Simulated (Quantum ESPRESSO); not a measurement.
# InAs (P6_3mc) in Quantum ESPRESSO: convergence with wavefunction cutoff

Aim: find how far wavefunction cutoff must go before the results for InAs settle, at PBE. This setting moves, with any that are tied to it; all else stays.

All numbers are computed with Quantum ESPRESSO 7.5; they aren't measurements. Logs are shortened: lines on timing, memory, paths and dates and some standing lists are left out, and cuts for length are marked.

### Step 1. The structure

Symmetry: P6_3mc, No. 186, hexagonal system. The conventional cell has a = 4.311 Å, b = 4.311 Å, c = 7.089 Å, α = 90.00°, β = 90.00°, γ = 120.00°. In (site symmetry 3m) is surrounded by 4 As at 2.64 to 2.65 Å. Around As (site symmetry 3m) lie 4 In at 2.64 to 2.65 Å.

Measurements of this composition are mostly on another form, of space group No. 216.

### Step 2. With wavefunction cutoff 18 Ry

pw.in

```
&CONTROL
  calculation = 'scf'
  prefix = 'pwscf'
  outdir = './tmp'
  pseudo_dir = './pseudo'
  tprnfor = .true.
  tstress = .true.
  disk_io = 'nowf'
/
&SYSTEM
  ibrav = 0
  nat = 4
  ntyp = 2
  ecutwfc = 18
  ecutrho = 360
  nbnd = 26
  occupations = 'smearing'
  smearing = 'mv'
  degauss = 0.00734986
/
&ELECTRONS
  conv_thr = 8d-10
  electron_maxstep = 120
  mixing_beta = 0.5
/
ATOMIC_SPECIES
In   114.8180 in_pbe_v1.4.uspp.F.UPF
As    74.9216 as_pbe_v1.uspp.F.UPF
CELL_PARAMETERS angstrom
   4.3113997005    0.0000000000    0.0000000000
  -2.1556998503    3.7337816665    0.0000000000
   0.0000000000    0.0000000000    7.0887855800
ATOMIC_POSITIONS crystal
In     0.3333333333    0.6666666667    0.0005881400
In     0.6666666667    0.3333333333    0.5005881400
As     0.3333333333    0.6666666667    0.3749118600
As     0.6666666667    0.3333333333    0.8749118600
K_POINTS automatic
7 7 4 0 0 0
```

Potentials or basis: GBRV 1.5 PBE.

Run with:

```sh
> OMP_NUM_THREADS=1 pw.x -in pw.in > pw.out
```

It took 32 s on 1 thread of Arm Neoverse V1, shared host; peak memory 0.35 GiB.

Results:

```yaml
Free_energy: -4683.4911 eV
Pressure: -255.3 GPa
Largest_force: 0.005 eV/Å
Band_gap_on_the_k_mesh: none (metal or under the smearing width)
```

### Step 3. With wavefunction cutoff 22 Ry

Changes to pw.in since step 2:

```diff
@@ -13,3 +13,3 @@
   ntyp = 2
-  ecutwfc = 18
+  ecutwfc = 22
   ecutrho = 360
```

Potentials or basis: GBRV 1.5 PBE.

Run with:

```sh
> OMP_NUM_THREADS=1 pw.x -in pw.in > pw.out
```

Wall time 30 s (1 thread of Arm Neoverse V1, shared host); peak memory 0.35 GiB.

Results:

```
Free energy            : -4717.7568 eV
Pressure               : -83.8 GPa
Largest force          : 0.008 eV/Å
Band gap on the k mesh : none (metal or under the smearing width)
```

### Step 4. With wavefunction cutoff 27 Ry

Changes to pw.in since step 3:

```diff
@@ -13,3 +13,3 @@
   ntyp = 2
-  ecutwfc = 22
+  ecutwfc = 27
   ecutrho = 360
```

Run with:

```sh
> OMP_NUM_THREADS=1 pw.x -in pw.in > pw.out
```

It took 38 s on 1 thread of Arm Neoverse V1, shared host; peak memory 0.36 GiB.

What came out:

| Quantity | Value |
| --- | --- |
| Free energy | -4727.5397 eV |
| Pressure | -14.4 GPa |
| Largest force | 0.010 eV/Å |
| Band gap on the k mesh | none (metal or under the smearing width) |

### Step 5. With wavefunction cutoff 31 Ry

Changes to pw.in since step 4:

```diff
@@ -13,3 +13,3 @@
   ntyp = 2
-  ecutwfc = 27
+  ecutwfc = 31
   ecutrho = 360
```

Run with:

```sh
> OMP_NUM_THREADS=1 pw.x -in pw.in > pw.out
```

Wall time 41 s (1 thread of Arm Neoverse V1, shared host); peak memory 0.36 GiB.

What came out:

```
Free energy            : -4728.7089 eV
Pressure               : -0.2 GPa
Largest force          : 0.009 eV/Å
Band gap on the k mesh : none (metal or under the smearing width)
```

### Step 6. With wavefunction cutoff 36 Ry

Changes to pw.in since step 5:

```diff
@@ -13,3 +13,3 @@
   ntyp = 2
-  ecutwfc = 31
+  ecutwfc = 36
   ecutrho = 360
```

Potentials or basis: GBRV 1.5 PBE.

Run with:

```sh
> OMP_NUM_THREADS=1 pw.x -in pw.in > pw.out
```

Run time: 45 s. Hardware: 1 thread of Arm Neoverse V1, shared host; peak memory 0.37 GiB.

The run converged. Its results:

| Property | Result |
| --- | --- |
| Free energy | -4728.7997 eV |
| Pressure | 2.0 GPa |
| Largest force | 0.009 eV/Å |
| Band gap on the k mesh | none (metal or under the smearing width) |

### Step 7. With wavefunction cutoff 40 Ry

Changes to pw.in since step 6:

```diff
@@ -13,3 +13,3 @@
   ntyp = 2
-  ecutwfc = 36
+  ecutwfc = 40
   ecutrho = 360
```

Run with:

```sh
> OMP_NUM_THREADS=1 pw.x -in pw.in > pw.out
```

Wall time 58 s (1 thread of Arm Neoverse V1, shared host); peak memory 0.37 GiB.

Results (log left out):

| Property | Result |
| --- | --- |
| Free energy | -4728.8343 eV |
| Pressure | 1.5 GPa |
| Largest force | 0.009 eV/Å |
| Band gap on the k mesh | none (metal or under the smearing width) |

### Step 8. With wavefunction cutoff 45 Ry

Changes to pw.in since step 7:

```diff
@@ -13,3 +13,3 @@
   ntyp = 2
-  ecutwfc = 40
+  ecutwfc = 45
   ecutrho = 360
```

Run with:

```sh
> OMP_NUM_THREADS=1 pw.x -in pw.in > pw.out
```

Wall time 62 s (1 thread of Arm Neoverse V1, shared host); peak memory 0.38 GiB.

It converged, with:

- Free energy: -4728.9077 eV
- Pressure: 1.6 GPa
- Largest force: 0.009 eV/Å
- Band gap on the k mesh: none (metal or under the smearing width)

### Step 9. With wavefunction cutoff 54 Ry

Changes to pw.in since step 8:

```diff
@@ -13,4 +13,4 @@
   ntyp = 2
-  ecutwfc = 45
-  ecutrho = 360
+  ecutwfc = 54
+  ecutrho = 432
   nbnd = 26
```

Potentials or basis: GBRV 1.5 PBE.

Run with:

```sh
> OMP_NUM_THREADS=1 pw.x -in pw.in > pw.out
```

Wall time 85 s (1 thread of Arm Neoverse V1, shared host); peak memory 0.49 GiB.

Results (log left out):

| Property | Result |
| --- | --- |
| Free energy | -4728.9403 eV |
| Pressure | 2.0 GPa |
| Largest force | 0.009 eV/Å |
| Band gap on the k mesh | none (metal or under the smearing width) |

### Step 10. With wavefunction cutoff 68 Ry

Changes to pw.in since step 9:

```diff
@@ -13,4 +13,4 @@
   ntyp = 2
-  ecutwfc = 54
-  ecutrho = 432
+  ecutwfc = 68
+  ecutrho = 544
   nbnd = 26
```

Potentials or basis: GBRV 1.5 PBE.

Run with:

```sh
> OMP_NUM_THREADS=1 pw.x -in pw.in > pw.out
```

pw.out:

```text
This program is part of the open-source Quantum ESPRESSO suite
     for quantum simulation of materials; please cite
[... 9 lines left out ...]
     --------------------
     sticks:   dense  smooth     PW     G-vecs:    dense   smooth      PW
     Sum        2491    1261    349               165033    58427    8725

     Using Slab Decomposition

     bravais-lattice index     =            0
     lattice parameter (alat)  =       8.1474  a.u.
     unit-cell volume          =     770.0797 (a.u.)^3
     number of atoms/cell      =            4
     number of atomic types    =            2
     number of electrons       =        36.00
     number of Kohn-Sham states=           26
     kinetic-energy cutoff     =      68.0000  Ry
     charge density cutoff     =     544.0000  Ry
     scf convergence threshold =      8.0E-10
     mixing beta               =       0.5000
     number of iterations used =            8  plain     mixing
     Exchange-correlation= SLA  PW   PBE  PBE
                           (   1   4   3   4   0   0   0)

     celldm(1)=   8.147365  celldm(2)=   0.000000  celldm(3)=   0.000000
     celldm(4)=   0.000000  celldm(5)=   0.000000  celldm(6)=   0.000000

     crystal axes: (cart. coord. in units of alat)
               a(1) = (   1.000000   0.000000   0.000000 )
               a(2) = (  -0.500000   0.866025   0.000000 )
               a(3) = (   0.000000   0.000000   1.644196 )

     reciprocal axes: (cart. coord. in units 2 pi/alat)
               b(1) = (  1.000000  0.577350 -0.000000 )
               b(2) = (  0.000000  1.154701  0.000000 )
               b(3) = (  0.000000 -0.000000  0.608200 )

     PseudoPot. # 1 for In read from file:
     in_pbe_v1.4.uspp.F.UPF
     Pseudo is Ultrasoft + core correction, Zval = 13.0
     Generated by new atomic code, or converted to UPF format
     Using radial grid of  889 points,  6 beta functions with:
                l(1) =   0
                l(2) =   0
                l(3) =   1
                l(4) =   1
                l(5) =   2
[... 35 lines left out ...]
        k(    2) = (   0.0000000   0.0000000   0.1520500), wk =   0.0204082
        k(    3) = (   0.0000000   0.0000000  -0.3041000), wk =   0.0102041
        k(    4) = (   0.0000000   0.1649572   0.0000000), wk =   0.0612245
        k(    5) = (   0.0000000   0.1649572   0.1520500), wk =   0.1224490
        k(    6) = (   0.0000000   0.1649572  -0.3041000), wk =   0.0612245
[... 16 lines left out ...]
        k(   23) = (   0.2857143   0.4948717   0.1520500), wk =   0.1224490
        k(   24) = (   0.2857143   0.4948717  -0.3041000), wk =   0.0612245

     Dense  grid:   165033 G-vectors     FFT dimensions: (  64,  64, 100)

     Smooth grid:    58427 G-vectors     FFT dimensions: (  45,  45,  72)

     Initial potential from superposition of free atoms

     starting charge      32.9995, renormalised to      36.0000
     Starting wfcs are   26 randomized atomic wfcs

     Self-consistent Calculation

     iteration #  1     ecut=    68.00 Ry     beta= 0.50
     Davidson diagonalization with overlap
     ethr =  1.00E-02,  avg # of iterations =  4.8

     total energy              =    -345.79643774 Ry
     estimated scf accuracy    <       5.01484551 Ry
[... 50 lines left out ...]
     iteration #  9     ecut=    68.00 Ry     beta= 0.50
     Davidson diagonalization with overlap
     ethr =  1.10E-10,  avg # of iterations =  2.0

     End of self-consistent calculation

          k = 0.0000 0.0000 0.0000 (  7343 PWs)   bands (ev):

    -8.1853  -8.0778  -8.0736  -8.0736  -8.0561  -8.0561  -7.9763  -7.9763
    -7.9554  -7.9554  -5.4178  -4.0424   0.6409   5.3022   5.3022   5.9533
     6.2163   6.3125   6.3125   6.9753  10.0480  10.0480  10.3342  11.5809
    11.5809  13.8377
[... 157 lines left out ...]
    -8.2082  -8.2082  -8.0343  -8.0343  -8.0295  -8.0295  -7.9726  -7.9726
    -7.9634  -7.9634  -3.6857  -3.6857   0.7053   0.7053   3.3625   3.3625
     4.8223   4.8223   8.4313   8.4313  10.8909  10.8909  11.5430  11.5430
    12.7747  12.7747

     the Fermi energy is     6.2829 ev

!    total energy              =    -347.57826065 Ry
     estimated scf accuracy    <          2.0E-10 Ry
     smearing contrib. (-TS)   =       0.00008658 Ry
     internal energy E=F+TS    =    -347.57834722 Ry

     The total energy is F=E-TS. E is the sum of the following terms:
     one-electron contribution =    -121.11476497 Ry
     hartree contribution      =      84.21708878 Ry
     xc contribution           =    -138.75548652 Ry
     ewald contribution        =    -171.92518451 Ry

     convergence has been achieved in   9 iterations

     Forces acting on atoms (cartesian axes, Ry/au):

     atom    1 type  1   force =    -0.00000000   -0.00000000    0.00033080
     atom    2 type  1   force =     0.00000000   -0.00000000    0.00033080
     atom    3 type  2   force =    -0.00000000   -0.00000000   -0.00033080
     atom    4 type  2   force =     0.00000000    0.00000000   -0.00033080

     Total force =     0.000662     Total SCF correction =     0.000003

     Computing stress (Cartesian axis) and pressure

          total   stress  (Ry/bohr**3)                   (kbar)     P=       13.14
   0.00009106   0.00000000  -0.00000000           13.40        0.00       -0.00
   0.00000000   0.00009106  -0.00000000            0.00       13.40       -0.00
   0.00000000   0.00000000   0.00008585            0.00        0.00       12.63

=------------------------------------------------------------------------------=
   JOB DONE.
=------------------------------------------------------------------------------=
```

Run time: 2 min. Hardware: 1 thread of Arm Neoverse V1, shared host; peak memory 0.69 GiB.

What came out:

```
Free energy            : -4729.0432 eV
Pressure               : 1.3 GPa
Largest force          : 0.009 eV/Å
Band gap on the k mesh : none (metal or under the smearing width)
```

### Step 11. Summary

```
wavefunction cutoff  energy less the tightest run, at zero smearing (meV/atom)  pressure (GPa)  largest force (eV/Å)  SCF cycles  CPU time (s)  peak memory (GiB)
              18 Ry                                                   11388.02         -255.33                 0.005          10            32               0.35
              22 Ry                                                    2821.58          -83.79                 0.008           9            30               0.35
              27 Ry                                                     375.86          -14.40                 0.010           9            38               0.36
              31 Ry                                                      83.56           -0.20                 0.009           9            41               0.36
              36 Ry                                                      60.85            2.00                 0.009           9            45               0.37
              40 Ry                                                      52.22            1.52                 0.009           9            57               0.37
              45 Ry                                                      33.86            1.58                 0.009           9            62               0.38
              54 Ry                                                      25.71            2.02                 0.009          10            85               0.49
              68 Ry                                                       0.00            1.31                 0.009           9           120               0.69
```

Against the tightest run, the largest force stays within 0.005 eV/Å from 18 Ry on. Not settled before the last step: the energy (to 1 meV/atom), the pressure (to 0.1 GPa). The tightest run that finished is the yardstick and may itself not be fully converged.
